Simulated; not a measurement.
Here is a calculation.

File input.yaml:

```yaml
crystal:
  lattice:
    - [3.4152614328, 1.9718021076, 7.2576780084]
    - [-3.4152614328, 1.9718021076, 7.2576780084]
    - [0.0, -3.9436042152, 7.2576780084]
  atoms:
    - { symbol: Te, position: [0.43974779, 0.07765044, 0.72118351] }
    - { symbol: Te, position: [0.07765044, 0.72118351, 0.43974779] }
    - { symbol: Te, position: [0.72118351, 0.43974779, 0.07765044] }
    - { symbol: Te, position: [0.27881649, 0.56025221, 0.92234956] }
    - { symbol: Te, position: [0.92234956, 0.27881649, 0.56025221] }
    - { symbol: Te, position: [0.56025221, 0.92234956, 0.27881649] }
    - { symbol: Cr, position: [0.6661873, 0.6661873, 0.6661873], spin: 3.0 }
    - { symbol: Cr, position: [0.3338127, 0.3338127, 0.3338127], spin: 3.0 }
    - { symbol: Si, position: [0.05220242, 0.05220242, 0.05220242] }
    - { symbol: Si, position: [0.94779758, 0.94779758, 0.94779758] }
hamiltonian:
  xc: pbesol
  pseudopotentials: { kind: paw }
magnetization:
  spin_polarized: true
kpoints:
  mp_grid: { grid: [5, 5, 5] }
scf:
  occupations: { method: fermi_dirac, width: 0.05 }
output:
  forces: true
  stress: true
  eigenvalues: true
  write_density: true
  write_potential: true
  elf: true
  volumetric_format: npy
```

Potentials or basis: built-in PAW.

Launch:

```sh
$ dft run input.yaml --threads 4 --pin off --max-ram 11264MiB --backend cpu --events-out ev --progress --plain --runs-dir out
```

(1) What does it give for the absolute moment?

(2) Estimate the band gap on the k mesh.

(3) What does it give for the net moment?

Results:

(1) 7.70 μB per cell.

(2) 0.50 eV, indirect (least direct gap 0.83 eV).

(3) 6.00 μB per cell.

Caveat: odd divisions of the mesh miss points on the zone boundary, where band edges often lie, so the gap on the mesh can be too wide; spin-orbit coupling is left out, which moves the levels of the heavy elements; only a ferromagnetic start was run, and an antiferromagnetic order may lie lower in energy.

Time and hardware: the PBEsol single point behind this (10 atoms in its input) took 20 s (wall time) on 4 threads of Intel Xeon 6975P-C (Granite Rapids), with a peak memory of 1.5 GiB. The host was shared, so the time is rough. The program was a development build.
